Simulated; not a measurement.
# Computed properties of Ti2Cd

```
Ti Cd
1.0
    -1.42388    1.42388    6.73752
     1.42388   -1.42388    6.73752
     1.42388    1.42388   -6.73752
Ti Cd
2 1
Direct
  0.67739 0.67739 0.00000
  0.32261 0.32261 0.00000
  0.00000 0.00000 0.00000
```

Atom numbers follow the list: Ti1, Ti2, Cd3.

The cell is the one relaxed in the Materials Project (mp-30501), not relaxed further here; entries there can be hypothetical.

Theory: DFT, PBE, all-electron LAPW, scalar-relativistic.

Numerical set-up: a Γ-centred 16×16×16 k mesh, Fermi–Dirac smearing of 0.05 eV, basis error target 1 meV/atom, no spin polarisation.

```json
{
  "Largest force": "0.035 eV/Å on Ti1",
  "Volume per atom": "122.9 bohr³"
}
```

Question: Löwdin charges (with 0.77 e of the cell spilling out of the atomic basis, so their sizes and signs hang on that basis): what does the calculation give?

Answer: Ti1 -0.01, Cd3 0.79 e.

Question: Predict this quantity. Band gap.

Answer: none: bands cross the Fermi level, a metal.

Question: Give the computed value. Stress xx, yy, zz (compression positive).

Answer: 1.53, 1.53, 1.32 GPa.

Question: Give the computed value. Pressure at this cell.

Answer: 1.46 GPa.

Question: Density of states at the Fermi level (0.2 eV bin): what does the calculation give?

Answer: 1.78 states/eV per cell.

The run behind this (3 atoms in its input) took 2.1 min of wall time on one thread (processor not recorded). The program was a development build.
